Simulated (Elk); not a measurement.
Wanted: the native input for an Elk 11.2.3 (patched build) run.

| Item | Value |
| --- | --- |
| Task | single point |
| Functional | PBE |
| Potentials or basis | APW+lo |
| rgkmax | 8 |
| k mesh | 8 × 8 × 1 |
| Occupations | fermi-dirac, width 0.05 eV |
| Spin | no spin polarisation |
| Local orbitals added to the species files | ["Al d"] |
| tasks | [0, 33, 43, 53] |
| Muffin-tin radii | Al 2.2 bohr |
| gmaxvr | 14 |
| lmaxapw | 9 |
| lmaxo | 8 |
| nrmtscf | 1.5 |
| nempty | 8 |
| epspot | 1e-06 |
| epsengy | 1e-05 |
| maxscl | 120 |
| tforce | yes |
| tshift | no |

Slab: Al, a slab with vacuum.

```xyz
5
Lattice="2.8623 0.0000 0.0000 -1.4312 2.4789 0.0000 0.0000 0.0000 24.3484" Properties=species:S:1:pos:R:3 pbc="T T T"
Al    1.4312    0.8263    7.5000
Al    0.0000    1.6526    9.8371
Al    0.0000    0.0000   12.1742
Al    1.4312    0.8263   14.5113
Al    0.0000    1.6526   16.8484
```

The cell isn't the ideal one: the (1 1 1) slab of Al, cut from the database cell, not relaxed.

The input as run:

elk.in

```
tasks
  0
  33
  43
  53

xctype
  20

rgkmax
  8.0

gmaxvr
  14.0

lmaxapw
  9

lmaxo
  8

nrmtscf
  1.5

nempty
  8

epspot
  1e-06

epsengy
  1e-05

maxscl
  120

stype
  3

swidth
  0.001837466

tforce
  .true.

plot3d
  0 0 0
  1 0 0
  0 1 0
  0 0 1
  11 11 87

tshift
  .false.

sppath
  './'

avec
  5.40903861126 0.00000000000 0.00000000000
  -2.70451930563 4.68436484740 0.00000000000
  0.00000000000 0.00000000000 46.01173799818

atoms
  1
  'Al.in'
  5
  0.6666666667 0.3333333333 0.3080289194   0.000 0.000 0.000
  0.3333333333 0.6666666667 0.4040144597   0.000 0.000 0.000
  0.0000000000 0.0000000000 0.5000000000   0.000 0.000 0.000
  0.6666666667 0.3333333333 0.5959855403   0.000 0.000 0.000
  0.3333333333 0.6666666667 0.6919710806   0.000 0.000 0.000

ngridk
  8 8 1
```

Al.in

```
 'Al'                                       : spsymb
 'aluminium'                                : spname
  -13.0000                                  : spzn
   49184.33496                              : spmass
  0.554700E-06    2.2000    55.3437    400    : rminsp, rmt, rmaxsp, nrmt
   6                                        : nstsp
   1   0   1   2.00000  T                   : nsp, lsp, ksp, occsp, spcore
   2   0   1   2.00000  T
   2   1   1   2.00000  F
   2   1   2   4.00000  F
   3   0   1   2.00000  F
   3   1   1   1.00000  F
   1                                        : apword
    0.1500   0  F                           : apwe0, apwdm, apwve
   0                                        : nlx
  4    : nlorb
   0   2                                    : lorbl, lorbord
    0.1500   0  F                           : lorbe0, lorbdm, lorbve
    0.1500   1  F
   1   2                                    : lorbl, lorbord
    0.1500   0  F                           : lorbe0, lorbdm, lorbve
    0.1500   1  F
   1   2                                    : lorbl, lorbord
    0.1500   0  F                           : lorbe0, lorbdm, lorbve
   -2.5562   0  T
   2   2
    0.3000   0  F
    0.3000   1  F
```

Potentials or basis: APW+lo.

The run is started by

```sh
$ OMP_NUM_THREADS=8 elk
```

Results of the run:

```json
{
 "Largest force": "0.084 eV/Å",
 "Band gap on the k mesh": "none (metal or under the smearing width)",
 "Work function": "4.15 eV",
 "Density of states at the Fermi level": "2.87 states/eV per cell"
}
```

Caveat: levels beside a vacuum are less certain in this program; with lmaxo under 10 this program's forces and energies of distorted or low-symmetry cells aren't converged; forces at this basis size can be off by some per cent; some core charge leaks from the spheres.

Run time: 38 s on 8 threads of Arm Neoverse V2, on a shared host, peak memory 0.75 GiB.
